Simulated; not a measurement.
**AgAu under changes of volume**

One of the cells (17.408 Å³/atom); the others are scaled copies at fixed shape and fractional positions:

```
CELL_PARAMETERS angstrom
1.45759 0.84154 4.73064
-1.45759 0.84154 4.73064
0.00000 -1.68308 4.73064
ATOMIC_POSITIONS crystal
Au 0.50000 0.50000 0.50000
Ag 0.00000 0.00000 0.00000
```

The cell comes from a database or a generator and needn't be the stable form of this composition.

* Program: an electronic-structure code
* Functional: r2SCAN
* Potentials or basis: built-in PAW
* Cutoff: 500 eV (not typed: the program's choice for these potentials)
* k mesh: 11 × 11 × 11
* Occupations: fermi-dirac, width 0.05 eV
* Spin: no spin polarisation

```csv
volume (Å³/atom),energy over the lowest point (meV/atom),pressure (GPa)
16.364,26.82,9.1
16.712,10.96,5.6
17.060,2.32,2.4
17.408,0.00,-0.3
17.756,?,?
18.104,11.26,-4.7
18.453,23.51,-6.5
```

**Question.** What does the run at 17.756 Å³/atom give?

**Answer.** Energy over the lowest point 3.21 meV/atom; pressure -2.6 GPa.

Worked out: A Birch-Murnaghan fit of order 3 (a polynomial in V^(-2/3)) to the other rows has its minimum at 17.37 Å³/atom with B0 = V·E''(V) = 129 GPa and B' = 5.8 at fixed shape and positions, which overstates the stiffness. It gives 3.22 meV/atom at 17.756 Å³/atom, against the run's 3.21, and -dE/dV = -2.6 GPa, against -2.6.

Energies are extrapolated to zero smearing.

Caveats: the PAW data sets come from PBE, with cores solved anew for the run's functional, which leaves a small shift of forces and pressure.

Cost: 7 timed runs behind this (r2SCAN single point; inputs of 2 atoms) took 8.4 to 15 s of wall time each (median 11 s), on 2 threads of AMD EPYC 7R43 (Zen 3). Launch command: `dft run input.yaml --threads 2 --pin off --max-ram 5632MiB --backend cpu --events-out ev --progress --plain --runs-dir out`. The hosts were shared, so the times are rough. The program was a development build.
